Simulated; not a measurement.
Input and command of a calculation (plane waves; scalar-relativistic PAW potentials unless the input names others):

```yaml
crystal:
  lattice:
    - [-1.9565996073, 1.9565996073, 4.993901857]
    - [1.9565996073, -1.9565996073, 4.993901857]
    - [1.9565996073, 1.9565996073, -4.993901857]
  atoms:
    - { symbol: Ti, position: [0.0, 0.0, 0.0] }
    - { symbol: Ti, position: [0.75, 0.25, 0.5] }
    - { symbol: O, position: [0.2065067269, 0.2065067269, 0.0] }
    - { symbol: O, position: [0.9565067269, 0.4565067269, 0.5] }
    - { symbol: O, position: [0.5434932731, 0.0434932731, 0.5] }
    - { symbol: O, position: [0.7934932731, 0.7934932731, 0.0] }
basis:
  ecutwfc: 420
kpoints:
  mp_grid: { grid: [10, 10, 10] }
hamiltonian:
  xc: pbe
scf:
  max_iter: 80
output:
  forces: true
  eigenvalues: true
  stress: true
```

```bash
dft run input.yaml --threads 2 --pin off --max-ram 5120MiB --backend cpu --events-out ev --progress --plain --runs-dir out
```

Task: What will the program do with this input?

Result: The program refuses it, because of no occupation method (scf.occupations: {"method": "gaussian", "width": 0.05} → not typed). With the sound run's settings it is accepted.

Abridged log:
```
Error: YAML parse error: `scf.occupations.method` is required: fixed only where the cell keeps a band gap throughout the run, explicit beside scf.occupations.values (under evaluate: without them), else a smearing such as fermi_dirac (scf.occupations.width is optional; its entry in the input reference gives the default)
```